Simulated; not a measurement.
# EuPtSi: how the settings move a calculation

Question: which choices in the input matter for EuPtSi?

Method: reference: DFT PBEsol, scalar-relativistic, plane waves, PAW.

17 further runs of the same task are left out: 6 that didn't finish, 11 set aside as unsound or not needed. Runs told in other sessions of the task aren't counted.

## (1) The structure to begin with

It takes space group P2_13 (No. 198, cubic). The conventional cell has a = 6.448 Å, b = 6.448 Å, c = 6.448 Å, α = 90.00°, β = 90.00°, γ = 90.00°. Eu (site symmetry 3) is surrounded by 4 Pt at 3.23 to 3.26 Å and 4 Si at 3.25 to 3.28 Å. Around Pt (site symmetry 3) lie 3 Si at 2.34 Å. Si (site symmetry 3) is surrounded by 3 Pt at 2.34 Å and 4 Eu at 3.25 to 3.28 Å.

As a file:

```cif
data_structure
_symmetry_space_group_name_H-M 'P 1'
_symmetry_Int_Tables_number 1
_cell_length_a 6.4483
_cell_length_b 6.4483
_cell_length_c 6.4483
_cell_angle_alpha 90.000
_cell_angle_beta 90.000
_cell_angle_gamma 90.000
_cell_volume 268.13
loop_
_atom_site_label
_atom_site_type_symbol
_atom_site_fract_x
_atom_site_fract_y
_atom_site_fract_z
_atom_site_occupancy
Eu1 Eu 0.87348 0.37348 0.12652 1
Eu2 Eu 0.37348 0.12652 0.87348 1
Eu3 Eu 0.12652 0.87348 0.37348 1
Eu4 Eu 0.62652 0.62652 0.62652 1
Pt1 Pt 0.58435 0.08435 0.41565 1
Pt2 Pt 0.08435 0.41565 0.58435 1
Pt3 Pt 0.41565 0.58435 0.08435 1
Pt4 Pt 0.91565 0.91565 0.91565 1
Si1 Si 0.16405 0.66405 0.83595 1
Si2 Si 0.66405 0.83595 0.16405 1
Si3 Si 0.83595 0.16405 0.66405 1
Si4 Si 0.33595 0.33595 0.33595 1
```

## (2) The reference run

input.yaml

```yaml
crystal:
  lattice:
    - [6.44831283, 0.0, 0.0]
    - [0.0, 6.44831283, 0.0]
    - [0.0, 0.0, 6.44831283]
  atoms:
    - { symbol: Eu, position: [0.87348379, 0.37348379, 0.12651621], spin: 7.39 }
    - { symbol: Eu, position: [0.37348379, 0.12651621, 0.87348379], spin: 7.39 }
    - { symbol: Eu, position: [0.12651621, 0.87348379, 0.37348379], spin: 7.39 }
    - { symbol: Eu, position: [0.62651621, 0.62651621, 0.62651621], spin: 7.39 }
    - { symbol: Pt, position: [0.58435427, 0.08435427, 0.41564573] }
    - { symbol: Pt, position: [0.08435427, 0.41564573, 0.58435427] }
    - { symbol: Pt, position: [0.41564573, 0.58435427, 0.08435427] }
    - { symbol: Pt, position: [0.91564573, 0.91564573, 0.91564573] }
    - { symbol: Si, position: [0.16405378, 0.66405378, 0.83594622] }
    - { symbol: Si, position: [0.66405378, 0.83594622, 0.16405378] }
    - { symbol: Si, position: [0.83594622, 0.16405378, 0.66405378] }
    - { symbol: Si, position: [0.33594622, 0.33594622, 0.33594622] }
basis:
  ecutwfc: 420
kpoints:
  mp_grid: { grid: [6, 6, 6] }
hamiltonian:
  xc: pbesol
scf:
  occupations: { method: gaussian, width: 0.05 }
  lower_state_search: "off"
output:
  forces: true
  stress: true
  eigenvalues: true
  populations: true
  hubbard: { sites: [{ species: Eu, l: f }] }
magnetization:
  spin_polarized: true
relax:
  adjacent_minimum: "off"
  f_tol: 0.005
  max_steps: 80
  cell: { stress_tol: 0.05 }
```

Started as:

```bash
> dft run input.yaml --threads 8 --pin off --max-ram 14336MiB --backend cpu --events-out ev --progress --plain --runs-dir out
```

From the output:

```text
[...]
Basis set: ecut = 420 eV, 5257 PW (Γ), exchange–correlation on 90×90×90 points (8 copies of the dense FFT grid, shifted against one another)
[...]
Magnetic group: BNS 198.9 (UNI 1511), of the structure as read, at distance tolerance 6.4e-5 Å
k-points: 24 of 216 (time reversal used)
[...]
SCF iter   1: F=—  HF=-86686.927426 eV  |F-HF|=—  |Δ(HF+E_count)|=         —  Δρ=2.43e-1 (↑2.43e-1 ↓1.82e-1)  dr2=3.12e1  dr2_m=1.07e2  M=28.752 μB ∫|m|=30.024 μB  β_m=1.00  ethr=3.10e-3  ⟨swp⟩=6.2  Hψ=20425  notcnv=0  defer=8
preconditioner: auto → Kerker (q_TF=auto, 2.493 Å⁻¹)  [metal: Δε(μ)=0.011 eV  Ē_g=8.786 eV  σ=0.050 eV  W_gap=0.12  n_scr=80 (ndim 8)  ℏωp=24.4 eV  f_vac=0.000  D(μ)=3.68/eV (n_scr^D=18)]
[...]
SCF iter   2: F=—  HF=-86660.732854 eV  |F-HF|=—  |Δ(HF+E_count)|=    2.62e1  Δρ=2.91e-2 (↑2.91e-2 ↓2.51e-2)  dr2=2.90e0  dr2_m=1.06e0  M=27.870 μB ∫|m|=28.508 μB  β_m=1.00  ethr=3.10e-3  ⟨swp⟩=3.5  Hψ=12634  notcnv=0  defer=701
[...]
relax step   1: F+E_penalty+E_count = -86691.53896662 eV  Δ(F+E_penalty+E_count) = +0.000e0 eV  max|allowed force component| = 3.081e-2 eV/Å  Δτ_max = 0.0000 Å  P = -3.676 GPa  Ω = 268.126 Å³  (18 SCF iters, dr2 threshold 1.00e-7 eV, accepted)
[...]
Basis set: ecut = 420 eV, 4945 PW (Γ), exchange–correlation on 90×90×90 points (8 copies of the dense FFT grid, shifted against one another)
[...]
relax step   2: F+E_penalty+E_count = -86691.68125451 eV  Δ(F+E_penalty+E_count) = -1.423e-1 eV  max|allowed force component| = 5.189e-2 eV/Å  Δτ_max = 0.0422 Å  P = +1.071 GPa  Ω = 254.153 Å³  energy of the carried Pulay correction = +5.956e-3 eV  (10 SCF ite
[...]
relax step   3: F+E_penalty+E_count = -86691.69332002 eV  Δ(F+E_penalty+E_count) = -1.207e-2 eV  max|allowed force component| = 1.990e-2 eV/Å  Δτ_max = 0.0211 Å  P = +0.030 GPa  Ω = 256.613 Å³  energy of the carried Pulay correction = +4.885e-3 eV  (9 SCF iter
[...]
relax step   4: F+E_penalty+E_count = -86691.69527913 eV  Δ(F+E_penalty+E_count) = -1.959e-3 eV  max|allowed force component| = 1.109e-2 eV/Å  Δτ_max = 0.0134 Å  P = -0.027 GPa  Ω = 256.555 Å³  energy of the carried Pulay correction = +4.910e-3 eV  (10 SCF ite
[...]
relax step   5: F+E_penalty+E_count = -86691.69571928 eV  Δ(F+E_penalty+E_count) = -4.402e-4 eV  max|allowed force component| = 7.022e-3 eV/Å  Δτ_max = 0.0098 Å  P = -0.050 GPa  Ω = 256.396 Å³  energy of the carried Pulay correction = +4.979e-3 eV  (10 SCF ite
[...]
relax step   6: F+E_penalty+E_count = -86691.69587403 eV  Δ(F+E_penalty+E_count) = -1.547e-4 eV  max|allowed force component| = 6.312e-4 eV/Å  Δτ_max = 0.0027 Å  P = +0.004 GPa  Ω = 256.297 Å³  energy of the carried Pulay correction = +5.022e-3 eV  (9 SCF iter
[...]
SCF iter   7: F=—  HF=-86691.690919 eV  |F-HF|=—  |Δ(HF+E_count)|=   3.33e-9  Δρ=3.39e-7 (↑3.39e-7 ↓2.53e-7)  dr2=8.33e-10  dr2_m=3.08e-11  M=27.606 μB ∫|m|=27.883 μB  β_m=0.91  ethr=5.26e-11  ⟨swp⟩=1.0  Hψ=5376  notcnv=0
[...]
relax step   7: F+E_penalty+E_count = -86691.69091940 eV  Δ(F+E_penalty+E_count) = +4.955e-3 eV  max|allowed force component| = 6.957e-4 eV/Å  Δτ_max = 0.0000 Å  P = +0.001 GPa  Ω = 256.297 Å³  stress off target by 8.30e-4 GPa  SCF on the basis re-selected at 
[...]
SCF converged after 8 iterations
Magnetization: 27.6059 μB (91.8029 up, 64.1971 down)
[...]
Free energy (F): -86691.690919 eV
[...]
E sigma→0 (E₀):  -86691.684755 eV
[...]
Fermi energy:    13.588269 eV
[...]
  P = ⅓ Tr σ = 0.0008 GPa (0.008 kbar)
[...]
--- Relaxed structure (6 steps of the walk, 6 accepted, 1 SCFs on fresh bases) ---
[...]
```

Run time: 4 min. Hardware: 8 threads of Arm Neoverse V1, shared host; peak memory 2.1 GiB.

## (3) Changed: mp_grid.grid [5, 5, 5], xc pbe, dr2_threshold 1.0e-08, ecutwfc left out

input.yaml

```yaml
crystal:
  lattice:
    - [6.3520564975, 0.0, 0.0]
    - [0.0, 6.3520564975, 0.0]
    - [0.0, 0.0, 6.3520564975]
  atoms:
    - { symbol: Eu, position: [0.877696592, 0.377696592, 0.122303408], spin: 7.39 }
    - { symbol: Eu, position: [0.377696592, 0.122303408, 0.877696592], spin: 7.39 }
    - { symbol: Eu, position: [0.122303408, 0.877696592, 0.377696592], spin: 7.39 }
    - { symbol: Eu, position: [0.622303408, 0.622303408, 0.622303408], spin: 7.39 }
    - { symbol: Pt, position: [0.5807361663, 0.0807361663, 0.4192638337] }
    - { symbol: Pt, position: [0.0807361663, 0.4192638337, 0.5807361663] }
    - { symbol: Pt, position: [0.4192638337, 0.5807361663, 0.0807361663] }
    - { symbol: Pt, position: [0.9192638337, 0.9192638337, 0.9192638337] }
    - { symbol: Si, position: [0.1690265441, 0.6690265441, 0.8309734559] }
    - { symbol: Si, position: [0.6690265441, 0.8309734559, 0.1690265441] }
    - { symbol: Si, position: [0.8309734559, 0.1690265441, 0.6690265441] }
    - { symbol: Si, position: [0.3309734559, 0.3309734559, 0.3309734559] }
kpoints:
  mp_grid: { grid: [5, 5, 5] }
hamiltonian:
  xc: pbe
scf:
  occupations: { method: gaussian, width: 0.05 }
  lower_state_search: "off"
  convergence: { dr2_threshold: 1.0e-08 }
output:
  forces: true
  eigenvalues: true
  stress: true
magnetization:
  spin_polarized: true
```

Started as:

```bash
> dft run input.yaml --threads 8 --pin off --max-ram 14336MiB --backend cpu --events-out ev --progress --plain --runs-dir out
```

What it wrote:

```text
Warning: output.stress: scf.convergence.dr2_threshold = 1e-8 eV is looser than the 1.2e-9 eV advised for a printed stress (1e-10 eV for each atom of the cell: 12). What an SCF threshold leaves in a stress goes as its square root, and in the free energy as the threshold itself, and one threshold admits the most on a small cell: of the crystals measured, under no hybrid functional and no lock of the moments, on runs that ended without the residual-converged pass, on stresses that held no estimate of that error, the worst erred by over 100 MPa in a component at 1e-7 eV an atom and by under 5 at 1e-10. Set scf.convergence.dr2_threshold to 1.2e-9 eV or tighter. The threshold is an SCF's pass mark: one that does not reach it within its budget of iterations ends unconverged, or closes short of it on a stop that the run arms, and scf.convergence.dr2_threshold's page says what that costs each kind of run
Warning: RAYON_NUM_THREADS=8 ignored (pool sized by the plan → 8); use --threads N
Engine: dft, aarch64-unknown-linux-gnu
Pseudopotentials: kind: paw
Pseudopotential: Eu, paw, valence charge 17, recommended cutoff 420 eV (normal), Eu.paw
Pseudopotential: Pt, paw, valence charge 18, recommended cutoff 420 eV (normal), Pt.paw
Pseudopotential: Si, paw, valence charge 4, recommended cutoff 420 eV (normal), Si.paw
Functional definition: PBE
  parameter kappa = 0.804
  parameter beta = 0.06672455060314922
  exchange = pbe_x(kappa = kappa, mu = beta*pi^2/3)
  correlation = pbe_c(beta = beta)
Crystal: 12 atoms, lattice volume = 256.297 Å³
Basis set: ecut = 420 eV, 4945 PW (Γ), exchange–correlation on 90×90×90 points (8 copies of the dense FFT grid, shifted against one another)
Bands: 112, of which v1, the nominal top of the filled ones, is band 78 counted from 1 (77 counted from 0)
Symmetry: 12 space group operations
Space group: P213 (ITA 198), of the structure as read, at distance tolerance 6.4e-5 Å
Magnetic group: BNS 198.9 (UNI 1511), of the structure as read, at distance tolerance 6.4e-5 Å
k-points: 11 of 125 (time reversal used)
Non-local potential: Eu, projectors of the file, l = 0: 3, l = 1: 2, l = 2: 2, l = 3: 3
Non-local potential: Pt, projectors of the file, l = 0: 3, l = 1: 2, l = 2: 2, l = 3: 1
Non-local potential: Si, projectors of the file, l = 0: 2, l = 1: 2, l = 2: 2
PAW form: soft (Blöchl's): semilocal exchange-correlation on the pseudo side does not see the compensation charge
PAW one-centre angular grid: Eu, 590 points (default); XC on 64 Gauss nodes
PAW one-centre angular grid: Pt, 590 points (default); XC on 64 Gauss nodes
PAW one-centre angular grid: Si, 110 points (default); XC on 64 Gauss nodes
Initial density: superposition of atomic densities (chi_scale 0.1, normalization cell)
Starting moments: Σ|m| = 29.56 μB on 4 of 12 sites
Initial wavefunctions: pseudopotential atomic-orbital guess
Functional: x = pbe(κ = 0.804, μ = 0.2195149727645171), c = pbe(β = 0.06672455060314922)
SCF iter   1: F=—  HF=-87708.596535 eV  |F-HF|=—  |Δ(HF+E_count)|=         —  Δρ=2.47e-1 (↑2.47e-1 ↓1.86e-1)  dr2=3.17e1  dr2_m=1.06e2  M=28.722 μB ∫|m|=30.047 μB  β_m=1.00  ethr=3.10e-3  ⟨swp⟩=6.0  Hψ=9366  notcnv=0  defer=4
preconditioner: auto → Kerker (q_TF=auto, 2.512 Å⁻¹)  [metal: Δε(μ)=0.043 eV  Ē_g=8.924 eV  σ=0.050 eV  W_gap=0.44  n_scr=80 (ndim 8)  ℏωp=25.0 eV  f_vac=0.000  D(μ)=6.10/eV (n_scr^D=32)]
spin=Collinear: Kerker preconditioning applied to the charge; magnetization (m = ρ↑ − ρ↓) channel mixes plain (no charge-response kernel on spin).
SCF iter   2: F=—  HF=-87683.397242 eV  |F-HF|=—  |Δ(HF+E_count)|=    2.52e1  Δρ=2.63e-2 (↑2.47e-2 ↓2.63e-2)  dr2=2.92e0  dr2_m=8.13e-1  M=27.700 μB ∫|m|=28.322 μB  β_m=1.00  ethr=3.10e-3  ⟨swp⟩=3.5  Hψ=5767  notcnv=0  defer=321
SCF iter   3: F=—  HF=-87691.144189 eV  |F-HF|=—  |Δ(HF+E_count)|=    7.75e0  Δρ=1.91e-2 (↑1.91e-2 ↓9.37e-3)  dr2=1.29e0  dr2_m=1.46e-1  M=27.899 μB ∫|m|=28.388 μB  β_m=1.00  ethr=1.87e-3  ⟨swp⟩=2.9  Hψ=4241  notcnv=0  defer=330
SCF iter   4: F=—  HF=-87703.088952 eV  |F-HF|=—  |Δ(HF+E_count)|=    1.19e1  Δρ=9.31e-3 (↑9.31e-3 ↓7.74e-3)  dr2=4.33e-1  dr2_m=8.67e-2  M=27.621 μB ∫|m|=27.884 μB  β_m=0.30  ethr=8.27e-4  ⟨swp⟩=5.1  Hψ=5123  notcnv=0  defer=333
SCF iter   5: F=—  HF=-87708.975445 eV  |F-HF|=—  |Δ(HF+E_count)|=    5.89e0  Δρ=7.18e-3 (↑7.18e-3 ↓6.13e-3)  dr2=3.16e-1  dr2_m=2.13e-2  M=27.816 μB ∫|m|=28.152 μB  β_m=1.00  ethr=2.78e-4  ⟨swp⟩=4.0  Hψ=4994  notcnv=0  defer=335
SCF iter   6: F=—  HF=-87711.634688 eV  |F-HF|=—  |Δ(HF+E_count)|=    2.66e0  Δρ=6.58e-3 (↑6.58e-3 ↓2.84e-3)  dr2=6.10e-2  dr2_m=4.54e-2  M=27.628 μB ∫|m|=27.869 μB  β_m=0.30  ethr=2.03e-4  ⟨swp⟩=4.9  Hψ=4894  notcnv=0  defer=340
SCF iter   7: F=—  HF=-87712.728701 eV  |F-HF|=—  |Δ(HF+E_count)|=    1.09e0  Δρ=3.72e-3 (↑3.72e-3 ↓2.36e-3)  dr2=1.28e-2  dr2_m=2.02e-2  M=27.654 μB ∫|m|=27.909 μB  β_m=1.00  ethr=3.91e-5  ⟨swp⟩=2.8  Hψ=4300  notcnv=0  defer=338
SCF iter   8: F=—  HF=-87713.302367 eV  |F-HF|=—  |Δ(HF+E_count)|=   5.74e-1  Δρ=1.13e-3 (↑1.13e-3 ↓4.46e-4)  dr2=4.02e-3  dr2_m=9.81e-4  M=27.673 μB ∫|m|=27.944 μB  β_m=1.00  ethr=8.24e-6  ⟨swp⟩=3.6  Hψ=3998  notcnv=0  defer=337
SCF iter   9: F=—  HF=-87713.513962 eV  |F-HF|=—  |Δ(HF+E_count)|=   2.12e-1  Δρ=3.42e-3 (↑3.42e-3 ↓2.64e-4)  dr2=2.68e-2  dr2_m=7.00e-3  M=27.728 μB ∫|m|=28.032 μB  β_m=1.00  ethr=2.58e-6  ⟨swp⟩=2.8  Hψ=3950  notcnv=0  defer=334
SCF iter  10: F=—  HF=-87713.608226 eV  |F-HF|=—  |Δ(HF+E_count)|=   9.43e-2  Δρ=1.03e-3 (↑1.03e-3 ↓3.58e-4)  dr2=1.12e-3  dr2_m=1.10e-3  M=27.681 μB ∫|m|=27.958 μB  β_m=0.30  ethr=2.58e-6  ⟨swp⟩=3.5  Hψ=4598  notcnv=0  defer=336
[... 1 line left out ...]
SCF iter  12: F=—  HF=-87713.681742 eV  |F-HF|=—  |Δ(HF+E_count)|=   2.60e-2  Δρ=2.04e-4 (↑2.04e-4 ↓1.60e-4)  dr2=4.20e-6  dr2_m=7.69e-5  M=27.690 μB ∫|m|=27.971 μB  β_m=0.30  ethr=6.83e-7  ⟨swp⟩=2.1  Hψ=3619  notcnv=0  defer=330
SCF iter  13: F=—  HF=-87713.692751 eV  |F-HF|=—  |Δ(HF+E_count)|=   1.10e-2  Δρ=8.00e-4 (↑8.00e-4 ↓1.37e-4)  dr2=1.12e-3  dr2_m=4.99e-4  M=27.683 μB ∫|m|=27.959 μB  β_m=0.30  ethr=2.69e-9  ⟨swp⟩=3.1  Hψ=5789  notcnv=0  defer=330
Mixer restart at iter 13: flushing history
spin-set hold released at iteration 13 (settled: charge residual and site-moment steps within their bounds): the magnetisation degrees of freedom join the quasi-Newton model from the next iteration; the mixer history was flushed
SCF iter  14: F=—  HF=-87713.698369 eV  |F-HF|=—  |Δ(HF+E_count)|=   5.62e-3  Δρ=5.68e-4 (↑5.68e-4 ↓1.55e-4)  dr2=1.15e-3  dr2_m=1.32e-4  M=27.698 μB ∫|m|=27.982 μB  β_m=0.65  ethr=2.69e-9  ⟨swp⟩=3.1  Hψ=5114  notcnv=0  defer=330
SCF iter  15: F=—  HF=-87713.704277 eV  |F-HF|=—  |Δ(HF+E_count)|=   5.91e-3  Δρ=2.33e-3 (↑2.33e-3 ↓1.38e-4)  dr2=1.20e-2  dr2_m=3.50e-3  M=27.668 μB ∫|m|=27.933 μB  β_m=0.52  ethr=2.69e-9  ⟨swp⟩=4.1  Hψ=6376  notcnv=0  defer=330
SCF iter  16: F=—  HF=-87713.703996 eV  |F-HF|=—  |Δ(HF+E_count)|=   2.81e-4  Δρ=2.97e-4 (↑2.97e-4 ↓6.84e-5)  dr2=1.39e-4  dr2_m=7.62e-5  M=27.688 μB ∫|m|=27.966 μB  β_m=0.76  ethr=2.69e-9  ⟨swp⟩=3.5  Hψ=5778  notcnv=0  defer=330
SCF iter  17: F=—  HF=-87713.703990 eV  |F-HF|=—  |Δ(HF+E_count)|=   5.33e-6  Δρ=7.08e-5 (↑7.08e-5 ↓8.58e-6)  dr2=1.15e-5  dr2_m=3.44e-6  M=27.690 μB ∫|m|=27.970 μB  β_m=0.84  ethr=2.69e-9  ⟨swp⟩=2.0  Hψ=3506  notcnv=0  defer=330
SCF iter  18: F=—  HF=-87713.703990 eV  |F-HF|=—  |Δ(HF+E_count)|=   8.23e-7  Δρ=7.70e-6 (↑7.70e-6 ↓1.96e-6)  dr2=1.77e-7  dr2_m=2.90e-8  M=27.691 μB ∫|m|=27.971 μB  β_m=0.92  ethr=2.69e-9  ⟨swp⟩=2.0  Hψ=2563  notcnv=0  defer=330
SCF iter  19: F=—  HF=-87713.703990 eV  |F-HF|=—  |Δ(HF+E_count)|=   1.22e-8  Δρ=7.17e-6 (↑7.17e-6 ↓9.09e-7)  dr2=1.40e-7  dr2_m=2.58e-8  M=27.691 μB ∫|m|=27.971 μB  β_m=0.87  ethr=1.13e-10  ⟨swp⟩=2.0  Hψ=2677  notcnv=0  defer=330
SCF iter  20: F=-87713.703990 eV  HF=-87713.703990 eV  |F-HF|=3.20e-10  |Δ(HF+E_count)|=   1.29e-8  Δρ=6.59e-7 (↑6.59e-7 ↓2.32e-7)  dr2=5.28e-10  dr2_m=3.82e-10  M=27.691 μB ∫|m|=27.971 μB  ethr=6.41e-12  ⟨swp⟩=12.3  Hψ=13763  notcnv=0
SCF 1 converged in 20 iterations: F = -87713.703990 eV  dr2 = 5.28e-10
SCF converged after 20 iterations
Magnetization: 27.6910 μB (91.8455 up, 64.1545 down)
Absolute magnetization: 27.9749 μB (∫|ρ↑−ρ↓|, with the PAW one-centre terms)
Spin contamination: 0.1293 ħ² per cell (⟨S²⟩ above its minimum at these occupations)
Per-site moments (μB) at R_I (Å): [(6.720438582663571, 1.3132159675343884), (6.720438582663578, 1.3132159675343884), (6.720438582663578, 1.3132159675343884), (6.7204385826635775, 1.3132159675343884), (-0.011019933373828443, 0.9548379306481923), (-0.011019933373827923, 0.9548379306481923), (-0.01101993337382839, 0.9548379306481923), (-0.011019933373828478, 0.9548379306481929), (-0.009220438259360513, 0.9548379306481923), (-0.009220438259360697, 0.9548379306481923), (-0.009220438259360197, 0.9548379306481923), (-0.00922043825936023, 0.9548379306481927)]
Free energy (F): -87713.703990 eV
Harris-Foulkes:  -87713.703990 eV  (|F-HF|=3.20e-10)
Internal energy: -87713.694711 eV  (E = F + TS)
E sigma→0 (E₀):  -87713.699350 eV
Entropy (-TS):   -0.009278 eV (-0.773 meV/atom)
Fermi energy:    13.750045 eV
--- Per-component energies (eV) ---
  E_band       = -958.452635
  E_kinetic    = 4151.438245
  E_local      = -16491.098132  (includes V_loc(G=0)·N_el)
  E_nonlocal   = 2759.177609
  E_hartree    = 6446.196639
  E_xc         = -1996.716940
  E_vxc        = -2235.581974  (∫ρ·V_xc dr)
  E_paw        = -65403.704320  (= ΣΔE_a)
  E_vpaw       = -2034.785505  (= ΣTr[D̂ρ^β])
  E_aug_tail   = 0.000786  (compensation charges beyond the density's cutoff)
  E_ewald      = -17178.988598
  E_smearing   = -0.009278  (= −TS)
  E_closure    = -0.000000  (closes the sum)
  Σ components = -87713.703990   (vs F -87713.703990, Δ=0.00e0)
--- Forces (eV/Å), atoms counted from 1 ---
  atom   1  Eu     0.01923709     0.01923709    -0.01923709
  atom   2  Eu     0.01923709    -0.01923709     0.01923709
  atom   3  Eu    -0.01923709     0.01923709     0.01923709
  atom   4  Eu    -0.01923709    -0.01923709    -0.01923709
  atom   5  Pt    -0.00040041    -0.00040041     0.00040041
  atom   6  Pt    -0.00040041     0.00040041    -0.00040041
  atom   7  Pt     0.00040041    -0.00040041    -0.00040041
  atom   8  Pt     0.00040041     0.00040041     0.00040041
  atom   9  Si     0.03326644     0.03326644    -0.03326644
  atom  10  Si     0.03326644    -0.03326644     0.03326644
  atom  11  Si    -0.03326644     0.03326644     0.03326644
  atom  12  Si    -0.03326644    -0.03326644    -0.03326644
  max |Σ_I F_I| component: 4.86e-17 eV/Å
--- Stress (GPa, compression-positive) ---
        4.034957       0.000000      -0.000000
        0.000000       4.034957       0.000000
       -0.000000       0.000000       4.034957
  P = ⅓ Tr σ = 4.0350 GPa (40.350 kbar)
--- Band table (eV; the first three rows and the last of 22) ---
  k-point 0 ↑: bands = ["-85.0344", "-85.0344", "-85.0344", "-85.0344", "-39.3794", "-39.3794", "-39.3794", "-39.3772", "-39.3772", "-39.3767", "-39.3767", "-39.3767", "-39.0621", "-39.0621", "-39.0621", "-39.0608", "-27.4123", "-27.3890", "-27.3890", "-27.3890", "-6.2784", "-6.2784", "-6.2784", "-6.2285", "-6.2285", "-6.2285", "-6.1335", "-6.1335", "-6.0640", "-6.0640", "-6.0640", "-6.0510", "3.6642", "5.4314", "5.4314", "5.4314", "8.0902", "8.0902", "8.0902", "8.6768", "8.6768", "8.6768", "9.3922", "9.3922", "9.8096", "9.8096", "9.8096", "10.0287", "10.0287", "10.0294", "10.0567", "10.0567", "10.0567", "10.4540", "10.4540", "10.4540", "11.3634", "11.3634", "11.3634", "12.0120", "12.3819", "12.3819", "12.3819", "12.9878", "12.9878", "13.4232", "13.4629", "13.4629", "13.4629", "13.4830", "13.4830", "13.5012", "13.5012", "13.5012", "13.5023", "13.5256", "13.5256", "13.5256", "13.5339", "13.5339", "13.5339", "13.5655", "13.5686", "13.5686", "13.5686", "13.6002", "13.6002", "13.6002", "13.6260", "13.6260", "13.6260", "13.6297", "13.6297", "14.2497", "14.2497", "14.2497", "14.7600", "14.7600", "14.7600", "16.4821", "16.4821", "16.4821", "16.9891", "17.7999", "17.7999", "17.9599", "18.2872", "18.2872", "18.2872", "18.7430", "18.7430", "18.7430"]
[... 3 lines left out ...]
```

It took 23 s on 8 threads of Arm Neoverse V1, shared host; peak memory 1.5 GiB.

After a change of functional the difference of the totals has no physical meaning; the pressure goes from 0.0 to 4.0 GPa, the absolute moment goes from 27.89 to 27.97 μB and the largest force goes from 0.00 to 0.06 eV/Å. The k-point mesh changed too.

## (4) Comparison

```
                                                                       run     ending   energy change  pressure (GPa)  gap (eV)  abs. moment (μB)  force (eV/Å)  cycles   time
                                                                 reference  converged               -             0.0      0.00             27.89          0.00       -  4 min
1: mp_grid.grid [5, 5, 5], xc pbe, dr2_threshold 1.0e-08, ecutwfc left out  converged  not comparable             4.0      0.00             27.97          0.06      20   23 s
```

Times don't compare one to one where runs were asked for different outputs or read a saved state (see the inputs); cycles may leave out searches for a lower state.

What this shows: A change of functional puts the total energy on another scale; the pressure goes from 0.0 to 4.0 GPa, the absolute moment goes from 27.89 to 27.97 μB and the largest force goes from 0.00 to 0.06 eV/Å. The k-point mesh changed too.
